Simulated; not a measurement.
Crystal: PbO (Litharge).

```
Pb O
1.0
     3.99000    0.00000    0.00000
     0.00000    3.99000    0.00000
     0.00000    0.00000    5.01000
Pb O
2 2
Direct
  0.50000 0.00000 0.76000
  0.00000 0.50000 0.24000
  0.50000 0.50000 0.00000
  0.00000 0.00000 0.00000
```

Base run:

```yaml
Program: an electronic-structure code
Functional: RPBE
Potentials_or_basis: built-in PAW
Cutoff: "420 eV (not typed: the program's choice for these potentials)"
k_mesh: 7 × 7 × 6
Occupations: fermi-dirac, width 0.05 eV
Spin: no spin polarisation
```

Its results: band gap on the k mesh 1.46 eV, indirect (least direct gap 2.45 eV); pressure 5.6 GPa; largest force 0.155 eV/Å.

Task: The run is repeated on the same cell with these changes: functional from RPBE to LDA. What comes out?

Result: Band gap on the k mesh 1.39 eV, indirect (least direct gap 2.29 eV); pressure -3.6 GPa; largest force 0.605 eV/Å.

LDA binds more tightly than RPBE, so the same cell stands under less pressure.

Caveats: the k mesh misses the band edges, so the gap on the mesh is wider than the one along the path; spin-orbit coupling is left out, which as a rule narrows the gap of such compounds by several tenths of an eV; the PAW data sets come from PBE, with cores solved anew for the run's functional, which leaves a small shift of forces and pressure.

Wall times with 4 atoms in the input: RPBE band structure, 11 s; LDA band structure, 15 s. They ran on 2 threads of Arm Neoverse N1. Launch command: `dft run input.yaml --threads 2 --pin off --max-ram 5120MiB --backend cpu --events-out ev --progress --plain --runs-dir out`. Each time covers all that its run computed. The hosts were shared with other jobs. The program was a development build.
